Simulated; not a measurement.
Crystal: GaAgS2.

```
Ag Ga S
1.0
     4.06645   -4.06711    0.00000
     4.06645    4.06711    0.00000
    -4.05923    0.00000    5.19723
Ag Ga S
2 2 4
Cartesian
  1.9734 3.0669 2.6300
  4.0030 -3.0669 0.0314
  1.9626 -1.0146 2.6312
  3.9923 1.0146 0.0326
  5.8726 1.1819 1.3245
  0.0916 -0.8669 3.9387
  3.8430 -1.1819 3.9232
  2.1212 0.8669 1.3400
```

The cell comes from a database or a generator and needn't be the stable form of this composition.

- Program: an electronic-structure code
- Task: single point
- Functional: PBE
- Potentials or basis: built-in PAW
- Cutoff: 420 eV (not typed: the program's choice for these potentials)
- k mesh: 5 × 5 × 5
- Occupations: fermi-dirac, width 0.05 eV
- Spin: no spin polarisation

On this cell: pressure 2.1 GPa; largest force 0.207 eV/Å; band gap on the k mesh 1.08 eV, direct.

The same run follows on a disturbed copy (atoms moved at random, drawn with an rms of 0.05 Å):

```
Ag Ga S
1.0
     4.06645   -4.06711    0.00000
     4.06645    4.06711    0.00000
    -4.05923    0.00000    5.19723
Ag Ga S
2 2 4
Direct
  0.12378 0.86547 0.50787
  0.87124 0.11744 0.01081
  0.61794 0.37154 0.51025
  0.35754 0.62288 0.00464
  0.70740 0.00006 0.26547
  0.50107 0.28851 0.76104
  0.00252 0.70285 0.76232
  0.28476 0.49872 0.26271
```

What changes?

The energy moves by +12.0 meV/atom; pressure 2.5 GPa; largest force 1.302 eV/Å; band gap on the k mesh 1.13 eV, direct.

Forces in eV/Å, atoms in the order of the input:
```
Ag   0.073  0.178  0.071
Ag   0.004  0.011  0.017
Ga   0.180 -0.058 -0.030
Ga   0.320 -1.081  0.649
S   -0.064 -0.332 -0.253
S   -0.484  0.068  0.297
S    0.102  1.153 -0.598
S   -0.131  0.061 -0.153
```

Stress tensor (GPa, compression positive):
```
 1.70 -0.04 -0.55
-0.04  3.15 -0.83
-0.55 -0.83  2.62
```

Caveats: odd divisions of the mesh miss points on the zone boundary, where band edges often lie, so the gap on the mesh can be too wide.

Time and hardware: of two timed runs behind this (PBE single point; inputs of 8 atoms), the shorter took 18 s of wall time and the longer 20 s, on 4 threads of AMD EPYC 7R43 (Zen 3). Launch command: `dft run input.yaml --threads 4 --pin off --max-ram 10240MiB --backend cpu --events-out ev --progress --plain --runs-dir out`. The hosts were shared, so the times are rough. The program was a development build.
